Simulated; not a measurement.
## ZrS₂ + ZrSi₂ → 2 ZrSiS

All three solids are relaxed on PAW files, and every method takes those cells: ZrSiS in P4/nmm, a = 3.50 Å, b = 3.50 Å, c = 7.95 Å, α = 90.00°, β = 90.00°, γ = 90.00°, 7×7×3 k mesh, smearing 0.02 eV; ZrS₂ in P-3m1, a = 3.60 Å, b = 3.60 Å, c = 5.65 Å, α = 90.00°, β = 90.00°, γ = 120.00°, 9×9×5 k mesh, smearing 0.02 eV; ZrSi₂ in Cmcm, a = 3.65 Å, b = 14.49 Å, c = 3.64 Å, α = 90.00°, β = 90.00°, γ = 90.00°, 9×9×9 k mesh, smearing 0.05 eV.

The product's cell, then the reactants':

```xyz
6
Lattice="3.5024 0.0000 0.0000 0.0000 3.5024 0.0000 0.0000 0.0000 7.9519" Properties=species:S:1:pos:R:3 pbc="T T T"
Zr    0.0000    1.7512    2.1596
Zr    1.7512    0.0000    5.7924
Si    0.0000    0.0000    0.0000
Si    1.7512    1.7512    0.0000
S     0.0000    1.7512    4.9322
S     1.7512    0.0000    3.0198
```

```yaml
crystal:
  lattice:
    - [3.59578, 0.00000, 0.00000]
    - [-1.79789, 3.11404, 0.00000]
    - [0.00000, 0.00000, 5.65471]
  atoms:
    - { symbol: Zr, position: [0.00000, 0.00000, 0.00000] }
    - { symbol: S, position: [0.66667, 0.33333, 0.74334] }
    - { symbol: S, position: [0.33333, 0.66667, 0.25666] }
```

```xyz
6
Lattice="1.8244 -7.2440 0.0000 1.8244 7.2440 0.0000 0.0000 0.0000 3.6375" Properties=species:S:1:pos:R:3 pbc="T T T"
Zr    1.8244   -5.7256    0.9094
Zr    1.8244    5.7256    2.7281
Si    1.8244   -0.7784    0.9094
Si    1.8244    0.7784    2.7281
Si    1.8244    3.6194    0.9094
Si    1.8244   -3.6194    2.7281
```

All numbers are LDA results (scalar-relativistic) from the program, with no spin polarisation. Methods: LAPW: all electrons, basis error target 0.5 meV/atom; PAW: frozen-core files, cutoff 420 eV.

Energies are at zero smearing and zero temperature. The structures come from databases; a reactant may be hypothetical or may itself decompose, and needn't be the lowest polymorph.

The PAW files were made under PBE.

(1) What is the reaction energy per atom of the product, by each method?

(2) How does the volume change, and what would pressure do?

Results:

(1) LAPW -194.9 meV/atom; PAW -194.8 meV/atom. The product is favoured against these reactants.

(2) It changes by -12.4 %, so pressure favours the product.

Time and hardware: 6 timed runs behind this (inputs of 3 to 6 atoms) needed 8.1 to 74 s of wall time each (median 11 s), on 2 threads of AMD EPYC 7B13 (Zen 3). Launch command: `dft run input.yaml --threads 2 --pin off --max-ram 5120MiB --backend cpu --events-out ev --progress --plain --runs-dir out`. The hosts were shared, and the program was a development build.
